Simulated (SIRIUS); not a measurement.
**WO3 under changes of volume**

One of the cells (14.061 Å³/atom); the others are scaled copies at fixed shape and fractional positions:

```
CELL_PARAMETERS angstrom
3.83141 0.00000 0.00000
0.00000 3.83141 0.00000
0.00000 0.00000 3.83141
ATOMIC_POSITIONS crystal
W 0.00000 0.00000 0.00000
O 0.50000 0.00000 0.00000
O 0.00000 0.50000 0.00000
O 0.00000 0.00000 0.50000
```

The cell comes from a database or a generator and needn't be the stable form of this composition.

```yaml
Program: SIRIUS 7.12.0
Functional: PBEsol
Potentials_or_basis: PseudoDojo 0.4.1 PBEsol standard (scalar relativistic)
Cutoff: 1152 eV
Density_cutoff: 4606 eV
k_mesh: 7 × 7 × 7
Occupations: fermi-dirac, width 0.05 eV
Spin: no spin polarisation
```

```csv
volume (Å³/atom),energy over the lowest point (meV/atom),pressure (GPa),gap on the mesh (eV)
12.958,?,?,?
13.234,9.82,8.5,0.71
13.510,0.00,2.9,0.68
14.061,6.90,-6.7,0.63
14.337,21.80,-10.7,0.60
14.612,43.26,-14.3,0.57
```

Task: What does the run at 12.958 Å³/atom give?

Result: Energy over the lowest point 29.87 meV/atom; pressure 14.8 GPa; gap on the mesh 0.74 eV.

Worked out: A Birch-Murnaghan fit of order 3 (a polynomial in V^(-2/3)) to the other rows has its minimum at 13.67 Å³/atom with B0 = V·E''(V) = 247 GPa and B' = 4.4. It gives 29.86 meV/atom at 12.958 Å³/atom, against the run's 29.87, and -dE/dV = 14.8 GPa, against 14.8. A straight line through the other rows of the gap, of slope -1.39 eV per unit of ln V, extrapolates to 0.74 eV, against the run's 0.74.

Energies are extrapolated to zero smearing.

Caveats: spin-orbit coupling is left out, which moves the levels of the heavy elements; an odd mesh through Γ misses points on the zone boundary, where band edges often lie.

Run times: 6 timed runs behind this (PBEsol single point; inputs of 4 atoms) took 67 s to 1.7 min of wall time each (median 79 s), on one thread of Intel Xeon Platinum 8488C (Sapphire Rapids). The hosts were shared, so the times are rough.
